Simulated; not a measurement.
# CrTe (Pnma): one cell under locks on the spin (series 3), part 4 of 4

What does it cost to force the spins of CrTe (Pnma) into other sizes and orders? Cell and atoms stay fixed.

DFT PBEsol+U (U = 2 eV, J = 0.9 eV on Cr d, around-mean-field double counting), plane waves, PAW.

## (5) No spin polarisation

The input, input.yaml:

```yaml
crystal:
  lattice:
    - [5.82999984, 0.0, 0.0]
    - [0.0, 3.7099999, 0.0]
    - [0.0, 0.0, 6.26999983]
  atoms:
    - { symbol: Cr, position: [0.998, 0.75, 0.189] }
    - { symbol: Cr, position: [0.002, 0.25, 0.811] }
    - { symbol: Cr, position: [0.502, 0.25, 0.689] }
    - { symbol: Cr, position: [0.498, 0.75, 0.311] }
    - { symbol: Te, position: [0.769, 0.75, 0.572] }
    - { symbol: Te, position: [0.231, 0.25, 0.428] }
    - { symbol: Te, position: [0.731, 0.25, 0.072] }
    - { symbol: Te, position: [0.269, 0.75, 0.928] }
basis:
  ecutwfc: 420
  ecutrho_ratio: 4
kpoints:
  mp_grid: { grid: [3, 5, 3] }
hamiltonian:
  xc: pbesol
  hubbard:
    sites:
      - { site: 0, l: d, u: 2.0, j: 0.9 }
      - { site: 1, l: d, u: 2.0, j: 0.9 }
      - { site: 2, l: d, u: 2.0, j: 0.9 }
      - { site: 3, l: d, u: 2.0, j: 0.9 }
    double_counting: amf
scf:
  occupations: { method: gaussian, width: 0.05 }
  lower_state_search: "off"
  max_iter: 150
output:
  forces: true
  stress: true
  eigenvalues: true
  populations: true
  hubbard:
    sites:
      - { site: 0, l: d }
      - { site: 1, l: d }
      - { site: 2, l: d }
      - { site: 3, l: d }
```

The run is started by

```
$ dft run input.yaml --threads 4 --pin off --max-ram 6144MiB --backend cpu --events-out ev --progress --plain --runs-dir out
```

Log:

```text
Warning: RAYON_NUM_THREADS=4 ignored (pool sized by the plan → 4); use --threads N
Cr: projections on atomic orbitals take those of the free atom [Ne] 3s2 3p6 3d5 4s1, of charge +0.00 (hamiltonian.pseudopotentials.projection_atoms); the dataset's partial waves leave at most 7.0e-7 of an orbital's norm unspanned inside its sphere
Te: projections on atomic orbitals take those of the free atom [Kr] 4d10 5s2 5p4, of charge +0.00 (hamiltonian.pseudopotentials.projection_atoms); the dataset's partial waves leave at most 7.8e-6 of an orbital's norm unspanned inside its sphere
Engine: dft, x86_64-unknown-linux-gnu
Pseudopotentials: kind: paw
Pseudopotential: Cr, paw, valence charge 14, recommended cutoff 420 eV (normal), Cr.paw
Pseudopotential: Te, paw, valence charge 16, recommended cutoff 420 eV (normal), Te.paw
Functional definition: PBEsol
  exchange = pbesol_x
  correlation = pbesol_c
Crystal: 8 atoms, lattice volume = 135.616 Å³
Basis set: ecut = 420 eV, 2659 PW (Γ), exchange–correlation on 80×50×90 points (8 copies of the dense FFT grid, shifted against one another)
Bands: 72, of which v1, the nominal top of the filled ones, is band 60 counted from 1 (59 counted from 0)
Symmetry: 8 space group operations
Space group: Pnma (ITA 62), of the structure as read, at distance tolerance 5.1e-5 Å
k-points: 12 of 45
Non-local potential: Cr, projectors of the file, l = 0: 3, l = 1: 2, l = 2: 3, l = 3: 1
Non-local potential: Te, projectors of the file, l = 0: 2, l = 1: 2, l = 2: 2, l = 3: 2
PAW form: soft (Blöchl's): semilocal exchange-correlation on the pseudo side does not see the compensation charge
PAW frozen core: Cr, regenerated for the run's functional, and the local potential with it (the file was generated under x = pbe(κ = 0.804, μ = 0.2195149727645171), c = pbe(β = 0.06672455060314922))
PAW frozen core: Te, regenerated for the run's functional, and the local potential with it (the file was generated under x = pbe(κ = 0.804, μ = 0.2195149727645171), c = pbe(β = 0.06672455060314922))
PAW one-centre angular grid: Cr, 590 points (default); XC on 64 Gauss nodes
PAW one-centre angular grid: Te, 590 points (default); XC on 64 Gauss nodes
Initial density: superposition of atomic densities (chi_scale 0.1, normalization cell, long waves of neutral atoms under a Hubbard term (reshape's long-wave potential 0.00 eV rms, cloud 2.77 Å wide))
Initial wavefunctions: pseudopotential atomic-orbital guess
Functional: x = pbesol(κ = 0.804, μ = 0.12345679012345678), c = pbesol(β = 0.046)
SCF iter   1: F=—  HF=-41000.994559 eV  |F-HF|=—  |Δ(HF+E_count)|=         —  Δρ=5.82e-2  dr2=5.30e0  ethr=3.10e-3  ⟨swp⟩=6.0  Hψ=3028  notcnv=0
preconditioner: auto → Kerker (q_TF=auto, 2.673 Å⁻¹)  [metal: Δε(μ)=0.004 eV  Ē_g=6.407 eV  σ=0.050 eV  W_gap=0.04  n_scr=42 (ndim 8)  ℏωp=22.1 eV  f_vac=0.000  D(μ)=20.48/eV (n_scr^D=316)]
SCF iter   2: F=—  HF=-40999.879898 eV  |F-HF|=—  |Δ(HF+E_count)|=    1.11e0  Δρ=3.24e-2  dr2=2.48e0  ethr=3.10e-3  ⟨swp⟩=2.3  Hψ=1414  notcnv=0  defer=45
SCF iter   3: F=—  HF=-40999.442297 eV  |F-HF|=—  |Δ(HF+E_count)|=   4.38e-1  Δρ=2.57e-2  dr2=8.59e-1  ethr=2.07e-3  ⟨swp⟩=2.0  Hψ=1134  notcnv=0  defer=45
SCF iter   4: F=—  HF=-40999.198756 eV  |F-HF|=—  |Δ(HF+E_count)|=   2.44e-1  Δρ=8.73e-3  dr2=7.90e-2  ethr=7.16e-4  ⟨swp⟩=2.2  Hψ=1367  notcnv=0  defer=43
SCF iter   5: F=—  HF=-40999.185536 eV  |F-HF|=—  |Δ(HF+E_count)|=   1.32e-2  Δρ=6.79e-3  dr2=3.25e-2  ethr=6.58e-5  ⟨swp⟩=2.0  Hψ=1109  notcnv=0  defer=43
SCF iter   6: F=—  HF=-40999.175332 eV  |F-HF|=—  |Δ(HF+E_count)|=   1.02e-2  Δρ=1.94e-3  dr2=4.67e-3  ethr=2.70e-5  ⟨swp⟩=2.0  Hψ=1028  notcnv=0  defer=43
SCF iter   7: F=—  HF=-40999.174906 eV  |F-HF|=—  |Δ(HF+E_count)|=   4.26e-4  Δρ=1.05e-3  dr2=1.13e-3  ethr=3.89e-6  ⟨swp⟩=1.9  Hψ=1002  notcnv=0  defer=43
SCF iter   8: F=—  HF=-40999.174739 eV  |F-HF|=—  |Δ(HF+E_count)|=   1.67e-4  Δρ=3.40e-4  dr2=1.19e-4  ethr=9.45e-7  ⟨swp⟩=2.0  Hψ=999  notcnv=0  defer=43
SCF iter   9: F=—  HF=-40999.174753 eV  |F-HF|=—  |Δ(HF+E_count)|=   1.36e-5  Δρ=1.62e-4  dr2=1.64e-5  ethr=9.91e-8  ⟨swp⟩=2.0  Hψ=1106  notcnv=0  defer=43
SCF iter  10: F=—  HF=-40999.174742 eV  |F-HF|=—  |Δ(HF+E_count)|=   1.05e-5  Δρ=8.85e-5  dr2=4.78e-6  ethr=1.36e-8  ⟨swp⟩=2.1  Hψ=1027  notcnv=0  defer=43
SCF iter  11: F=—  HF=-40999.174740 eV  |F-HF|=—  |Δ(HF+E_count)|=   2.44e-6  Δρ=2.01e-5  dr2=4.82e-7  ethr=3.98e-9  ⟨swp⟩=2.0  Hψ=962  notcnv=0  defer=43
SCF iter  12: F=—  HF=-40999.174740 eV  |F-HF|=—  |Δ(HF+E_count)|=   6.04e-8  Δρ=1.46e-5  dr2=2.50e-7  ethr=8.33e-11  ⟨swp⟩=10.3  Hψ=3479  notcnv=0
SCF iter  13: F=-40999.174740 eV  HF=-40999.174740 eV  |F-HF|=2.95e-8  |Δ(HF+E_count)|=   4.82e-8  Δρ=4.96e-6  dr2=3.52e-8  ethr=8.33e-11  ⟨swp⟩=3.0  Hψ=2815  notcnv=0
SCF 1 converged in 13 iterations: F = -40999.174740 eV  dr2 = 3.52e-8
SCF converged after 13 iterations
Free energy (F): -40999.174740 eV
Harris-Foulkes:  -40999.174740 eV  (|F-HF|=2.95e-8)
Internal energy: -40999.149996 eV  (E = F + TS)
E sigma→0 (E₀):  -40999.162368 eV
Entropy (-TS):   -0.024744 eV (-3.093 meV/atom)
Fermi energy:    17.138419 eV
--- Per-component energies (eV) ---
  E_band       = -1275.813602
  E_kinetic    = 2134.131918
  E_local      = -9068.725410  (includes V_loc(G=0)·N_el)
  E_nonlocal   = -891.805130
  E_hartree    = 5099.079719
  E_xc         = -1058.892760
  E_vxc        = -1141.974862  (∫ρ·V_xc dr)
  E_hubbard    = -0.152087  (on-site DFT+U / exact-exchange correction)
  E_vhub       = -0.304176  (the Hubbard potential's part of the band-sum identity)
  E_paw        = -23026.050244  (= ΣΔE_a)
  E_vpaw       = -2505.281423  (= ΣTr[D̂ρ^β])
  E_aug_tail   = 0.000694  (compensation charges beyond the density's cutoff)
  E_ewald      = -14188.875956
  E_core_change = 2.139259  (= ΣΔE_core)
  E_smearing   = -0.024744  (= −TS)
  E_closure    = 0.000000  (closes the sum)
  Σ components = -40999.174740   (vs F -40999.174740, Δ=0.00e0)
--- DFT+U+J on-site energies (Liechtenstein; amf double counting; per corrected site; eV) ---
  site 0 (l=d): U=2.0000  J=0.9000  Tr N=5.6235  E_int=22.730850  E_dc=22.768872  E_U=-0.038022
  site 1 (l=d): U=2.0000  J=0.9000  Tr N=5.6235  E_int=22.730850  E_dc=22.768872  E_U=-0.038022
  site 2 (l=d): U=2.0000  J=0.9000  Tr N=5.6235  E_int=22.730850  E_dc=22.768872  E_U=-0.038022
  site 3 (l=d): U=2.0000  J=0.9000  Tr N=5.6235  E_int=22.730850  E_dc=22.768872  E_U=-0.038022
--- Forces (eV/Å), atoms counted from 1 ---
  atom   1  Cr    -1.54788835     0.00000000     2.37502668
  atom   2  Cr     1.54788835     0.00000000    -2.37502668
  atom   3  Cr     1.54788835    -0.00000000     2.37502668
  atom   4  Cr    -1.54788835     0.00000000    -2.37502668
  atom   5  Te     3.10275946     0.00000000     2.31080519
  atom   6  Te    -3.10275946     0.00000000    -2.31080519
  atom   7  Te    -3.10275946     0.00000000     2.31080519
  atom   8  Te     3.10275946     0.00000000    -2.31080519
  max |Σ_I F_I| component: 1.33e-15 eV/Å
--- Stress (GPa, compression-positive) ---
       16.760491       0.000000       0.000000
        0.000000       3.475428       0.000000
        0.000000       0.000000      18.553378
  P = ⅓ Tr σ = 12.9298 GPa (129.298 kbar)
--- Band table (eV; the first three rows and the last of 12) ---
  k-point 0: bands = ["-54.0329", "-54.0241", "-54.0235", "-54.0150", "-25.7061", "-25.7059", "-25.6426", "-25.6179", "-25.6120", "-25.5801", "-25.5558", "-25.5542", "-25.5511", "-25.5469", "-25.5213", "-25.5083", "-20.5917", "-20.5882", "-20.5869", "-20.5822", "-20.5775", "-20.5712", "-20.5694", "-20.5671", "-20.5666", "-20.5640", "-20.5623", "-20.5609", "-20.5580", "-20.5525", "-20.5524", "-20.5524", "-20.5510", "-20.5498", "-20.5462", "-20.5447", "2.1955", "4.4493", "4.8130", "5.0683", "9.3479", "9.5470", "11.7633", "12.1299", "12.5716", "13.0545", "13.1933", "13.6541", "13.6719", "14.5702", "15.0748", "15.1076", "15.5340", "15.7945", "15.8439", "16.0978", "16.2925", "16.4231", "16.5656", "17.1650", "17.1675", "17.1731", "17.3957", "17.5244", "17.9471", "18.5560", "18.9405", "19.2473", "19.5014", "20.2612", "20.6067", "21.0141"]
  k-point 1: bands = ["-54.0317", "-54.0283", "-54.0194", "-54.0162", "-25.7058", "-25.7057", "-25.6395", "-25.6300", "-25.5984", "-25.5854", "-25.5549", "-25.5527", "-25.5522", "-25.5486", "-25.5177", "-25.5113", "-20.5871", "-20.5865", "-20.5852", "-20.5784", "-20.5736", "-20.5713", "-20.5711", "-20.5705", "-20.5681", "-20.5662", "-20.5653", "-20.5605", "-20.5582", "-20.5549", "-20.5527", "-20.5517", "-20.5502", "-20.5490", "-20.5484", "-20.5460", "2.5726", "3.5753", "4.9326", "5.1439", "9.7033", "10.8575", "10.9083", "12.1864", "12.6894", "13.2081", "13.2369", "13.5197", "13.7970", "13.9762", "14.5413", "14.8119", "15.1384", "15.2469", "16.0199", "16.3036", "16.3887", "16.6286", "16.6478", "16.8634", "17.0116", "17.0434", "17.8155", "17.8314", "18.3459", "18.5736", "18.6259", "18.6821", "19.9770", "20.3107", "20.4156", "20.9695"]
  k-point 2: bands = ["-54.0319", "-54.0242", "-54.0230", "-54.0157", "-25.7058", "-25.7056", "-25.6400", "-25.6146", "-25.6137", "-25.5814", "-25.5715", "-25.5704", "-25.5377", "-25.5365", "-25.5239", "-25.5125", "-20.5958", "-20.5866", "-20.5832", "-20.5820", "-20.5788", "-20.5725", "-20.5709", "-20.5650", "-20.5636", "-20.5633", "-20.5597", "-20.5575", "-20.5575", "-20.5527", "-20.5518", "-20.5512", "-20.5507", "-20.5501", "-20.5472", "-20.5458", "2.5777", "4.6340", "4.9320", "5.1202", "9.7672", "9.8447", "11.5860", "11.8561", "12.2907", "12.5013", "12.7130", "13.0204", "13.3686", "13.9006", "14.5937", "14.7432", "15.3488", "15.6610", "15.8177", "16.1971", "16.5489", "16.6528", "16.7533", "16.8301", "16.9750", "17.4378", "17.4545", "18.1349", "18.2333", "18.2346", "18.3909", "19.1229", "19.3033", "19.6925", "19.7758", "20.2710"]
  k-point 11: bands = ["-54.0265", "-54.0253", "-54.0215", "-54.0203", "-25.6847", "-25.6840", "-25.6454", "-25.6424", "-25.5997", "-25.5961", "-25.5865", "-25.5859", "-25.5302", "-25.5299", "-25.5247", "-25.5232", "-20.5891", "-20.5879", "-20.5826", "-20.5820", "-20.5767", "-20.5732", "-20.5729", "-20.5704", "-20.5609", "-20.5598", "-20.5582", "-20.5576", "-20.5540", "-20.5523", "-20.5517", "-20.5508", "-20.5485", "-20.5480", "-20.5479", "-20.5468", "4.1537", "4.6200", "4.7889", "4.8612", "9.8192", "10.0502", "10.3910", "10.6594", "12.4197", "12.8615", "13.0270", "13.1731", "13.4124", "13.4291", "13.6788", "13.7495", "15.2582", "15.4632", "15.7479", "15.8327", "16.6371", "16.7585", "17.0603", "17.1334", "17.2335", "17.2838", "17.4376", "17.5068", "18.3578", "18.5761", "18.7057", "19.0652", "19.2808", "19.5067", "19.9286", "20.1168"]
Occupation matrices written to <dir>
--- Löwdin populations: 8 sites ---
  site symbol       q [e]
     0     Cr     14.1371
     1     Cr     14.1371
     2     Cr     14.1371
     3     Cr     14.1371
     4     Te     15.6750
     5     Te     15.6750
     6     Te     15.6750
     7     Te     15.6750
  spilling = 0.006260 (of n_electrons = 120.000000)
--- Occupation matrices: 4 shells (run DFT+U table (all-electron-ortho-atomic); ε = 6.28e-3) ---
  Cr0 d_3D: site group Cs (m)
  Cr0 d_3D -      Tr n = 2.8117  λ = 0.431 0.530 0.535 0.640 0.675  [yz 0.75 A''(1.00) | 2× x2-y2 0.44 A'(1.00) | xy 0.75 A''(1.00) | z2 0.64 A'(1.00)]
  Cr1 d_3D: site group Cs (m)
  Cr1 d_3D -      Tr n = 2.8117  λ = 0.431 0.530 0.535 0.640 0.675  [yz 0.75 A''(1.00) | 2× x2-y2 0.44 A'(1.00) | xy 0.75 A''(1.00) | z2 0.64 A'(1.00)]
  Cr2 d_3D: site group Cs (m)
  Cr2 d_3D -      Tr n = 2.8117  λ = 0.431 0.530 0.535 0.640 0.675  [yz 0.75 A''(1.00) | 2× x2-y2 0.44 A'(1.00) | xy 0.75 A''(1.00) | z2 0.64 A'(1.00)]
  Cr3 d_3D: site group Cs (m)
  Cr3 d_3D -      Tr n = 2.8117  λ = 0.431 0.530 0.535 0.640 0.675  [yz 0.75 A''(1.00) | 2× x2-y2 0.44 A'(1.00) | xy 0.75 A''(1.00) | z2 0.64 A'(1.00)]
  Tr n, λ and their labels are of the run-group-symmetrised matrices; stabiliser: 16 of 16 elements of G0×{1,Θ} (closed), max defect 8.6e-16 at τ = 1.3e-3
```

It took 6.7 s on 4 threads of Intel Xeon at 2.70GHz, shared host; peak memory 0.65 GiB.

Result: no gap, pressure 12.9 GPa, no moment over 0.05 μB in any sphere, largest force component 3.10 eV/Å, 8 symmetry operations imposed.

How the shells are filled (orbitals counted by the eigenvalues of the occupation matrices):

| shell | channel | electrons | over 0.8 | 0.2 to 0.8 | under 0.2 |
| --- | --- | --- | --- | --- | --- |
| Cr 3d (atom 1) | each spin | 2.81 | 0 | 5 | 0 |

## (6) The states in order of energy

The summary covers parts 1 to 4.

Energies count from the lowest free state and have the smearing extrapolated to zero.

| start | energy (meV/atom) | gap (eV) | pressure (GPa) | largest moment (μB) | SCF cycles | time |
| --- | --- | --- | --- | --- | --- | --- |
| ferrimagnetic site moments held at first, then free (earlier series) | 0.0 | metal | 21.8 | 1.17 | 62 | 78 s |
| antiferromagnetic site moments held at first, then free | 3.7 | metal | 21.8 | 1.16 | 42 | 35 s |
| antiferromagnetic start, free | 3.7 | metal | 21.8 | 1.16 | 36 | 31 s |
| no spin polarisation | 152.4 | metal | 12.9 | 0.00 | 13 | 6.7 s |
| total moment locked, 14.40 μB per cell [held] | 396.1 | metal | 39.3 | 2.85 | 19 | 12 s |

The 3 free runs end at 2 energies more than 1 meV/atom apart (states closer than that can still differ), spread over 4 meV/atom; the lowest came from «ferrimagnetic site moments held at first, then free (earlier series)». Without spin polarisation the energy is 152 meV/atom higher. The cheapest of the held states, «total moment locked, 14.40 μB per cell», lies +396 meV/atom from the lowest free state; part of that can come from another filling of the orbitals. Around-mean-field double counting penalises high spin, so low-spin or metallic winners can come from that choice. Forces are 3.1 eV/Å or more in the runs compared: the fixed geometry is far from relaxed. The lowest state found need not be the ground state, and the geometry wasn't relaxed for any of them.
